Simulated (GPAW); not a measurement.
Crystal: CdS (Greenockite).

```
CELL_PARAMETERS angstrom
4.15000 0.00000 0.00000
-2.07500 3.59401 0.00000
0.00000 0.00000 6.73700
ATOMIC_POSITIONS crystal
Cd 0.66667 0.33333 0.50000
Cd 0.33333 0.66667 0.00000
S 0.66667 0.33333 0.87500
S 0.33333 0.66667 0.37500
```

```yaml
Program: GPAW 26.7.0
Task: relaxation of cell and atoms
Functional: revPBE
Potentials_or_basis: the program's PAW data sets (release 1.2.1) made for this functional
Cutoff: 600 eV
Basis: pw
k_mesh: 5 × 5 × 3
Occupations: fermi-dirac, width 0.05 eV
Spin: no spin polarisation
```

At the start: pressure 3.5 GPa; volume 25.12 Å³/atom.

**Question.** How do energy, volume and symmetry change on relaxing?

**Answer.** Over 6 steps the energy falls by 16.8 meV/atom and the volume is 26.72 Å³/atom (+6.4 %); space group P6_3mc (No. 186, to 0.05 Å).

The path:
```tsv
step	energy change (eV)	largest force (eV/Å)	pressure (GPa)	volume (Å³)
1	0.0000	0.0664	3.46	100.48
2	-0.0124	0.0531	3.09	101.07
3	-0.0663	0.0269	0.27	106.24
4	-0.0668	0.0275	0.05	106.71
5	-0.0669	0.0235	0.01	106.80
6	-0.0671	0.0102	-0.04	106.90
```

Final structure:
```cif
data_structure
_symmetry_space_group_name_H-M 'P 1'
_symmetry_Int_Tables_number 1
_cell_length_a 4.2332
_cell_length_b 4.2332
_cell_length_c 6.8881
_cell_angle_alpha 90.000
_cell_angle_beta 90.000
_cell_angle_gamma 120.000
_cell_volume 106.90
loop_
_atom_site_label
_atom_site_type_symbol
_atom_site_fract_x
_atom_site_fract_y
_atom_site_fract_z
_atom_site_occupancy
Cd1 Cd 0.66667 0.33333 0.49903 1
Cd2 Cd 0.33333 0.66667 0.99903 1
S1 S 0.66667 0.33333 0.87597 1
S2 S 0.33333 0.66667 0.37597 1
```

Caveat: the real-space grid changes only in steps as the cell moves.

Timing: the revPBE cell relaxation behind this (4 atoms in its input) took 80 s of wall time on one thread of Intel Xeon 6975P-C (Granite Rapids). The host was shared, so the time is rough.
